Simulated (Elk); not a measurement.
**Compton profiles of Hg (P2_1/m)**

```
Hg
1.0
     3.41330    0.00000    0.00000
     0.00000    5.49913    0.00000
    -1.69985    0.00000    3.02413
Hg
2
Cartesian
  0.8569 1.3748 2.4321
  0.8565 4.1243 0.5920
```

Level of theory, where no other is named: LDA, all-electron APW+lo in Elk 11.2.3 with local patches, scalar-relativistic. k mesh 10×6×10, Fermi-Dirac smearing of 0.054 eV, RKmax 7.5. Cell and positions are as listed in the database, not relaxed. This phase needn't be the one found at ambient conditions.

The momentum density of the 36 electrons in bands (cores left out) is summed up to 8 bohr⁻¹ and integrated over planes: J(p) = ∬ ρ(p) d²p⊥, in electrons a cell per bohr⁻¹, impulse approximation, no correlation correction.

Q: What are the directional profiles (Cartesian directions)?

A: 

```
p (bohr⁻¹)    J[x]    J[y]    J[z]
      0.00  11.843  12.212  12.066
      0.25  11.598  11.316  11.420
      0.50   9.763   9.981   9.860
      0.75   8.150   8.101   8.128
      1.00   7.289   7.274   7.262
      1.25   6.249   6.243   6.244
      1.50   5.097   5.083   5.087
      1.75   3.874   3.939   3.928
      2.00   2.920   2.911   2.931
      2.25   2.127   2.091   2.086
      2.50   1.445   1.427   1.436
      2.75   0.949   0.972   0.970
      3.00   0.648   0.653   0.652
      3.25   0.448   0.442   0.444
      3.50   0.309   0.311   0.310
      3.75   0.233   0.234   0.235
      4.00   0.195   0.195   0.195
```

Q: How many electrons have |p| along the first direction under 4 bohr⁻¹?

A: Twice the area under J[x] is 33.56 (the cutoff trims the planes, and the coarse grid in p adds an error of a per cent or so) of 36; the rest lies at higher momentum, in the tails that orthogonality to the cores and any tightly bound shells give, or beyond the cutoff.

Caveats: no spin-orbit coupling on heavy atoms; this read-out of Elk was held against a second program or published values on a few crystals only; momentum cutoff trims the tails of tight shells; anisotropy of a metal carries mesh noise.

Run time: the Elk run behind this (2 atoms in its input, one SCF iteration) needed 6.8 min on one thread of Arm Neoverse V1. Command: `OMP_NUM_THREADS=1 elk`. The host was shared with other jobs, which can slow a run.
